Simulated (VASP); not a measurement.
# Si11C12 (a cell with a defect) in VASP: further runs, part 3 of 3

VASP 6.6.1. The steps go on from the part before.

### Step 5. Relaxation of the atoms, PBEsol, collinear spin, ferromagnetic start (atoms moved at random, drawn with an rms of 0.05 Å)

INCAR

```
PREC = Accurate ; ENCUT = 450
EDIFF = 1E-5 ; ISMEAR = 0
SIGMA = 0.03 ; LREAL = Auto
LASPH = T ; NELM = 120
ALGO = Normal ; ISIF = 2
LWAVE = F ; LCHARG = F
ISPIN = 2 ; MAGMOM = 0 0 0 0 0 0 0 0 0 0 0 0.25 0.25 0.25 0 0 0 0 0 0.25 0 0 0
LORBIT = 11 ; NUPDOWN = 1
GGA = PS ; IBRION = 2
NSW = 60 ; EDIFFG = -0.03
NELECT = 93.0 ; ISYM = 0
KPAR = 4
```

KPOINTS

```
regular mesh
0
Gamma
  2 3 3
```

POSCAR

```
Si11C12
1.0
    0.0000000000      6.5370000000      6.5370000000
    4.3580000000      0.0000000000      4.3580000000
    4.3580000000      4.3580000000      0.0000000000
Si C
11 12
Direct
    0.0075300000     -0.0136740000      0.5002520000
   -0.0014370000      0.5069140000      0.0045750000
   -0.0020240000      0.4976000000      0.5039870000
    0.3301120000      0.0050660000      0.0011350000
    0.3387500000     -0.0051270000      0.4919240000
    0.3366120000      0.4987120000      0.0007720000
    0.3355310000      0.4966130000      0.5017990000
    0.6718930000      0.0054580000     -0.0008420000
    0.6677470000     -0.0010230000      0.5028510000
    0.6661360000      0.5002430000      0.0023800000
    0.6694630000      0.4910120000      0.5084270000
    0.0823670000      0.1216340000      0.1329910000
    0.0792140000      0.1262370000      0.6329700000
    0.0815490000      0.6219710000      0.1318840000
    0.0930540000      0.6327610000      0.6147550000
    0.4160960000      0.1149960000      0.1285650000
    0.4222840000      0.1296570000      0.6054740000
    0.4192470000      0.6279560000      0.1234880000
    0.4129370000      0.6282680000      0.6336280000
    0.7502860000      0.1221550000      0.1280290000
    0.7494680000      0.1184260000      0.6260330000
    0.7481990000      0.6285180000      0.1233720000
    0.7560480000      0.6168430000      0.6232990000
```

Launch:

```console
$ cat potpaw_PBE.64/Si/POTCAR potpaw_PBE.64/C/POTCAR > POTCAR
$ mpirun -np 4 vasp_std > vasp.out
```

Run time: 37 min. Hardware: 4 MPI ranks of AMD EPYC 7R43 (Zen 3), shared host; peak memory 0.56 GiB.

Results (log left out):

| Quantity | Value |
| --- | --- |
| Free energy | -169.9155 eV |
| Energy gained by relaxing | 55.1 meV/atom |
| Ionic steps | 15 |
| Largest force after relaxing | 0.030 eV/Å |
| Net moment | 1.00 μB per cell |
| Site moments | Si -0.00, +0.01, -0.01; C +0.06, +0.10, +0.00, +0.03, +0.02, +0.19 μB |
| Valence electrons inside the program's atomic spheres | Si 1.72, 1.71, 1.70, 1.69; C 2.46, 2.55, 2.54, 2.50, 2.56 |

Forces in eV/Å, atoms in the order of the input:
```
Si  -0.011  0.014 -0.004
Si  -0.018 -0.010  0.009
Si  -0.001  0.004  0.001
Si  -0.010  0.005  0.009
Si   0.003  0.011 -0.001
Si   0.004  0.009  0.003
Si   0.007 -0.013 -0.007
Si   0.022  0.008 -0.007
Si  -0.010 -0.010  0.010
Si  -0.001  0.011  0.001
Si   0.001 -0.014  0.001
C   -0.026  0.014  0.001
C    0.008 -0.029  0.002
C   -0.007 -0.012 -0.005
C   -0.005 -0.021  0.002
C    0.013 -0.006  0.005
C    0.008  0.023  0.006
C   -0.011  0.011 -0.005
C    0.009 -0.005 -0.021
C   -0.007  0.014  0.012
C    0.024  0.001 -0.018
C    0.010 -0.008  0.001
C    0.000  0.001  0.005
```

The path:
```csv
step,energy change (eV),largest force (eV/Å),pressure (GPa)
1,0.0000,2.8681,5.72
2,-0.7162,1.9714,6.89
3,-0.9740,1.0505,5.88
4,-1.1561,0.6951,6.75
5,-1.1722,0.8879,7.11
6,-1.2466,0.3215,7.92
7,-1.2472,0.2600,7.85
8,-1.2616,0.1709,8.03
9,-1.2616,0.1685,8.03
10,-1.2659,0.0835,8.02
11,-1.2659,0.0889,8.02
12,-1.2675,0.0484,8.04
13,-1.2675,0.0695,8.04
14,-1.2682,0.0335,8.03
15,-1.2682,0.0299,8.03
```

Final structure:
```yaml
crystal:
  lattice:
    - [0.00000, 6.53700, 6.53700]
    - [4.35800, 0.00000, 4.35800]
    - [4.35800, 4.35800, 0.00000]
  atoms:
    - { symbol: Si, position: [0.99889, 0.99801, 0.50319] }
    - { symbol: Si, position: [0.99870, 0.50115, 0.00067] }
    - { symbol: Si, position: [0.99849, 0.50058, 0.50362] }
    - { symbol: Si, position: [0.33316, 0.00024, 0.00197] }
    - { symbol: Si, position: [0.33486, 0.99984, 0.49881] }
    - { symbol: Si, position: [0.33474, 0.49714, 0.00183] }
    - { symbol: Si, position: [0.33354, 0.49896, 0.50103] }
    - { symbol: Si, position: [0.67400, 0.99770, 0.99953] }
    - { symbol: Si, position: [0.66908, 0.00005, 0.49711] }
    - { symbol: Si, position: [0.66894, 0.49499, 0.00242] }
    - { symbol: Si, position: [0.66867, 0.49810, 0.50044] }
    - { symbol: C, position: [0.09068, 0.13686, 0.13888] }
    - { symbol: C, position: [0.09128, 0.13475, 0.59328] }
    - { symbol: C, position: [0.09116, 0.59050, 0.13789] }
    - { symbol: C, position: [0.08344, 0.62410, 0.62688] }
    - { symbol: C, position: [0.42579, 0.11907, 0.12088] }
    - { symbol: C, position: [0.41619, 0.12401, 0.62806] }
    - { symbol: C, position: [0.41607, 0.62652, 0.12600] }
    - { symbol: C, position: [0.41831, 0.62338, 0.62530] }
    - { symbol: C, position: [0.73381, 0.13315, 0.13526] }
    - { symbol: C, position: [0.75112, 0.12353, 0.62540] }
    - { symbol: C, position: [0.75091, 0.62356, 0.12582] }
    - { symbol: C, position: [0.74924, 0.62503, 0.62749] }
```

Caveat: the k mesh is coarse (spacing up to 0.42 Å⁻¹), so the values aren't converged; the cell is charged against a uniform background, so pressure and absolute levels hang on convention; the cutoff is under 1.25 times the usual one of these potentials, so pressure, stress and relaxed cells hold a basis-set (Pulay) error; the PAW data sets were made with another functional, which shifts forces and pressure a little; the total moment is fixed, so each spin has its own Fermi level.

### Step 6. Single point, PBEsol, collinear spin, ferromagnetic start

INCAR

```
PREC = Accurate ; ENCUT = 450
EDIFF = 1E-5 ; ISMEAR = 0
SIGMA = 0.03 ; LREAL = Auto
LASPH = T ; NELM = 120
ALGO = Normal ; ISIF = 2
LWAVE = F ; LCHARG = F
ISPIN = 2 ; MAGMOM = 0 0 0 0 0 0 0 0 0 0 0 0.25 0.25 0.25 0 0 0 0 0 0.25 0 0 0
LORBIT = 11 ; GGA = PS
NBANDS = 67 ; NELECT = 93.0
ISYM = 0 ; KPAR = 4
```

KPOINTS is that of step 5.

POSCAR

```
Si11C12                                 
1.0
    0.0000000000      6.5370000000      6.5370000000
    4.3580000000      0.0000000000      4.3580000000
    4.3580000000      4.3580000000      0.0000000000
  Si              C             
    11    12
Direct
     0.9988861407971126    0.9980134292454452    0.5031942178552392
     0.9987007761509887    0.5011499405191933    0.0006723321013525
     0.9984894188628699    0.5005821162165772    0.5036183834144750
     0.3331607711701792    0.0002352811500779    0.0019724351656053
     0.3348603536342692    0.9998433157007723    0.4988133099672482
     0.3347369139848931    0.4971375650519236    0.0018276147367643
     0.3335364470055218    0.4989560160376689    0.5010266354445807
     0.6739998156951537    0.9977021863981149    0.9995263657844443
     0.6690781415759535    0.0000508133168391    0.4971109267986283
     0.6689361145507107    0.4949874329188338    0.0024174971472066
     0.6686744479864652    0.4980975160917067    0.5004351508128150
     0.0906815811621500    0.1368552257181153    0.1388798930634270
     0.0912784011905461    0.1347509558228836    0.5932796532967965
     0.0911620440745027    0.5905009742489743    0.1378893706390449
     0.0834396173351469    0.6240991705677814    0.6268766725851310
     0.4257948377936362    0.1190725941115141    0.1208824230191342
     0.4161851185974376    0.1240141787440250    0.6280608569399632
     0.4160712052559084    0.6265167926381754    0.1259972266827347
     0.4183106078287826    0.6233781621163078    0.6253009896696572
     0.7338056358596313    0.1331542110160134    0.1352598779978282
     0.7511238684434798    0.1235291273262604    0.6254001787618085
     0.7509087007429185    0.6235581319385802    0.1258203327661502
     0.7492410403017481    0.6250308631042079    0.6274856553499744
```

Potentials or basis: VASP PAW PBE potentials, release 64 (Si, C).

Launch:

```console
$ cat potpaw_PBE.64/Si/POTCAR potpaw_PBE.64/C/POTCAR > POTCAR
$ mpirun -np 4 vasp_std > vasp.out
```

It took 6.6 min on 4 MPI ranks of AMD EPYC 7R43 (Zen 3), shared host; peak memory 0.52 GiB.

It converged, with:

```
Free energy                                           : -169.9175 eV
Largest force                                         : 0.075 eV/Å
Band gap on the k mesh                                : none (metal or under the smearing width)
Net moment                                            : 0.75 μB per cell
Site moments                                          : Si -0.00, +0.00; C +0.01, +0.09, +0.00, +0.02, +0.14 μB
Valence electrons inside the program's atomic spheres : Si 1.72, 1.71, 1.70, 1.69; C 2.46, 2.55, 2.54, 2.50, 2.56
```

Forces on the atoms (eV/Å):
```
Si   0.024  0.024 -0.039
Si   0.017 -0.045  0.019
Si  -0.004 -0.008 -0.012
Si  -0.032  0.001  0.006
Si   0.006  0.010  0.002
Si   0.007  0.012  0.003
Si  -0.004 -0.008 -0.002
Si   0.031 -0.004 -0.019
Si  -0.031 -0.030  0.029
Si  -0.022  0.030 -0.018
Si  -0.003 -0.012  0.004
C   -0.007  0.059  0.046
C   -0.004 -0.050  0.034
C   -0.019  0.020 -0.027
C   -0.009 -0.017  0.006
C   -0.042  0.008  0.019
C    0.025  0.011 -0.021
C    0.006 -0.017 -0.017
C    0.012 -0.008 -0.024
C    0.025  0.024  0.022
C    0.018  0.004 -0.016
C    0.004 -0.005  0.003
C    0.002 -0.001  0.004
```

Levels at points of the mesh, in eV from the Fermi level:
Spin up:
```csv
k point,band 44,band 45,band 46,band 47,band 48,band 49,band 50,band 51
"(0.00, 0.00, 0.00)",-1.31,-1.31,-0.35,0.39,0.51,0.70,1.63,1.64
"(0.50, 0.00, 0.00)",-1.42,-1.40,-0.83,0.43,0.49,0.69,0.70,1.64
```
Spin down:
| k point | band 44 | band 45 | band 46 | band 47 | band 48 | band 49 |
| --- | --- | --- | --- | --- | --- | --- |
| (0.00, 0.00, 0.00) | -1.28 | -1.27 | -0.02 | 0.60 | 0.73 | 0.74 |
| (0.50, 0.00, 0.00) | -1.38 | -1.35 | -0.43 | 0.62 | 0.69 | 0.71 |

Caveat: the k mesh is coarse (spacing up to 0.42 Å⁻¹), so the values aren't converged; the cell is charged against a uniform background, so pressure and absolute levels hang on convention; the cutoff is under 1.25 times the usual one of these potentials, so pressure, stress and relaxed cells hold a basis-set (Pulay) error; the PAW data sets were made with another functional, which shifts forces and pressure a little.

### Step 7. The runs side by side

```csv
task,fixed moment (μB),cell,gap on the mesh (eV),moment (μB),largest force (eV/Å)
single point,3,"Cm, 10.8 Å³/atom",-,3.00,1.74
single point,1,"Cm, 10.8 Å³/atom",-,1.00,1.79
relaxation of the atoms,-,atoms relaxed,none,0.74,0.02
relaxation of the atoms,1,"atoms relaxed from: atoms moved at random, drawn with an rms of 0.05 Å",-,1.00,0.03
single point,-,"P1, 10.8 Å³/atom",none,0.75,0.07
```

Alike in all rows: level PBEsol; potentials or basis VASP PAW PBE potentials, release 64 (Si, C); spin collinear, ferromagnetic start; k mesh 2 × 3 × 3; cutoff (eV) 450; smearing gaussian 0.03 eV; the mesh is coarse, so values aren't converged.

Caveats: all runs use coarse meshes; the cell is charged against a uniform background, so pressure and absolute levels hang on convention; the cutoff is under 1.25 times the usual one of these potentials, so pressure, stress and relaxed cells hold a basis-set (Pulay) error; the PAW data sets were made with another functional, which shifts forces and pressure a little; the total moment is fixed, so each spin has its own Fermi level (some runs).

Absolute energies hang on the potentials; compare differences alone.
